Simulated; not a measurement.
# BaGaH5 — field gradients at the nuclei

The cell is a Materials Project structure (computed, not necessarily an observed phase), atoms as given.

Space group Pmn2_1 (No. 31); a = 5.0110, b = 8.6655, c = 4.5858 Å.

| site | Wyckoff | site symmetry | x | y | z |
| --- | --- | --- | --- | --- | --- |
| Ba | 2a | m.. | 0.5000 | 0.6628 | 0.2592 |
| Ga | 2a | m.. | 0.0000 | 0.8580 | 0.6699 |
| H5 | 2a | m.. | 0.0000 | 0.8401 | 0.3247 |
| H7 | 4b | 1 | 0.7443 | 0.7643 | 0.7750 |
| H11 | 2a | m.. | 0.0000 | 0.0276 | 0.7842 |
| H13 | 2a | m.. | 0.0000 | 0.5160 | 0.2635 |

One atom of each set is listed.

The numbers come from a DFT calculation (PBE, plane waves and PAW, scalar-relativistic, 420 eV cutoff, Γ-centred 6×4×6 k-points, Fermi–Dirac smearing 0.02 eV).

Conventions: |V_zz| ≥ |V_yy| ≥ |V_xx|, η = (V_xx − V_yy)/V_zz, C_Q = eQV_zz/h.

¹³⁷Ba: I = 3/2, Q = 236.0 mb; 71Ga: I = 3/2, Q = 107.0 mb; ²H: I = 1, Q = 2.858 mb. Quadrupole moments are those of Pyykkö's year-2017 table.

```
site  atoms                                          first shell  V_zz (10²¹ V/m²)     η  C_Q (MHz)
  Ba      2                                  11 H at 2.68–2.95 Å              3.82  0.73       21.8
  Ga      2                                   4 H at 1.56–1.59 Å             -3.88  0.06      -10.0
  H5      2  1 Ga at 1.59 Å; also 2 Ba at 2.95 Å, 1 Ga at 3.01 Å              0.96  0.12      0.066
  H7      4             1 Ga at 1.59 Å; also 2 Ba at 2.68–2.80 Å              1.04  0.19      0.072
 H11      2  1 Ga at 1.56 Å; also 1 Ba at 2.69 Å, 2 Ga at 3.22 Å              1.26  0.02      0.087
 H13      2                                  4 Ba at 2.75–2.81 Å            -0.045  0.02     -0.003
```

At H5, H7 and H11 V_zz points along its bond to Ga (within 3°) in each case.

Without spin–orbit coupling (the program notes it for Ba) the gradients can shift by some per cent, and by up to a factor of two, as the program warns.

The run took 45 s of wall time (45 s of CPU time) and 0.68 GiB at its peak, on 1 thread of Intel Xeon Platinum 8259CL CPU @ 2.50GHz (Skylake/Cascade Lake) (x86_64; 4 cores open to the job, memory cap 2.5 GiB, no GPU), a shared host with a load of 0.8 a core.
